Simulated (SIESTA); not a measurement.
BiBrO:

```xyz
6
Lattice="3.9160 0.0000 0.0000 0.0000 3.9160 0.0000 0.0000 0.0000 8.0770" Properties=species:S:1:pos:R:3 pbc="T T T"
Bi    1.9580    0.0000    6.8331
Bi    0.0000    1.9580    1.2439
Br    1.9580    0.0000    2.8027
Br    0.0000    1.9580    5.2743
O     1.9580    1.9580    0.0000
O     0.0000    0.0000    0.0000
```

Base run:

| Quantity | Value |
| --- | --- |
| Program | SIESTA 5.4.2 |
| Functional | PBEsol |
| Potentials or basis | PseudoDojo 0.4 standard (PBEsol files) |
| Basis | DZP (energy shift 0.003 Ry; two zetas on semicore shells) |
| Grid cutoff | 800 Ry |
| Energy shift | 0.003 Ry |
| k mesh | 7 × 7 × 4 |
| Occupations | fermi-dirac, width 0.05 eV |
| Spin | no spin polarisation |

Its results: band gap on the k mesh 2.01 eV, indirect (least direct gap 2.18 eV); pressure 2.5 GPa; largest force 0.689 eV/Å.

Question: The run is repeated on the same cell with these changes: functional from PBEsol to LDA; potentials or basis from PseudoDojo 0.4 standard (PBEsol files) to PseudoDojo 0.4 standard (LDA files). What comes out?

Answer: Band gap on the k mesh 1.99 eV, indirect (least direct gap 2.14 eV); pressure -0.2 GPa; largest force 0.455 eV/Å.

Caveats: spin-orbit coupling is left out, which as a rule narrows the gap of such compounds by several tenths of an eV; the basis of atomic orbitals isn't converged, which shifts pressures, moduli and gaps.

Wall time of the runs with 6 atoms in the input: LDA band structure, 4.5 min; PBEsol band structure, 4.9 min. They ran on one thread of Intel Xeon at 2.5 GHz (Skylake/Cascade Lake). Launch command: `siesta BiBrO.fdf > BiBrO.out 2>&1`. This isn't a like-for-like benchmark. The hosts were shared with other jobs, which can slow a run.
